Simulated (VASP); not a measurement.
Input of a VASP 6.6.1 run:

File INCAR:

```
SYSTEM = IrO2
PREC = Accurate
ENCUT = 520
EDIFF = 1E-7
ISMEAR = -1
SIGMA = 0.05
LREAL = .FALSE.
LASPH = .TRUE.
NELM = 100
ALGO = Normal
ISIF = 2
LWAVE = .FALSE.
LCHARG = .FALSE.
GGA = PE
NBANDS = 54
```

The input KPOINTS:

```
regular mesh
0
G
  6 6 6
  0 0 0
```

POSCAR

```
IrO2
1.0
    4.9033745779      0.0000000000      0.0000000000
    0.0000000000      4.9033745779      0.0000000000
    0.0000000000      0.0000000000      4.9033745779
Ir O
4 8
Direct
   -0.0197100000      0.0061550000      0.0046070000
    0.0114440000      0.5076890000      0.4995590000
    0.4962880000     -0.0070150000      0.4890690000
    0.5037940000      0.4994710000     -0.0043350000
    0.3482530000      0.3569600000      0.3501500000
    0.6579210000      0.8507570000      0.1512370000
    0.1469980000      0.6481710000      0.8427980000
    0.8493960000      0.1518790000      0.6584550000
    0.6528320000      0.6481800000      0.6534350000
    0.3541810000      0.1373830000      0.8517290000
    0.8668530000      0.3568220000      0.1444840000
    0.1541030000      0.8584940000      0.3571050000
```

Potentials or basis: VASP PAW PBE potentials, release 64 (Ir, O).

Launch:

```console
$ cat potpaw_PBE.64/Ir/POTCAR potpaw_PBE.64/O/POTCAR > POTCAR
$ mpirun -np 1 vasp_std > vasp.out
```

**Question.** Estimate the band gap on the k mesh.

**Answer.** None (metal or under the smearing width).

**Question.** Estimate the largest force.

**Answer.** 4.575 eV/Å.

Forces in eV/Å, atoms in the order of the input:
```
Ir   4.404 -0.747 -0.988
Ir  -1.562 -1.050  0.222
Ir   1.357  1.619  2.386
Ir  -0.568 -0.358  0.384
O    1.108 -0.607 -0.509
O   -1.551 -0.766  0.164
O    0.309  0.611  1.175
O   -0.585  0.244 -1.288
O    0.289  0.253 -0.873
O   -0.553  0.518  0.044
O   -1.295  0.718  0.411
O   -1.353 -0.437 -1.127
```

The run has no spin-orbit coupling, so splittings on Ir are missing.

Run time: the PBE single point behind this (12 atoms in its input) took 7.8 min on one MPI rank of Intel Xeon 6975P-C (Granite Rapids). The host was shared, so the time is rough.
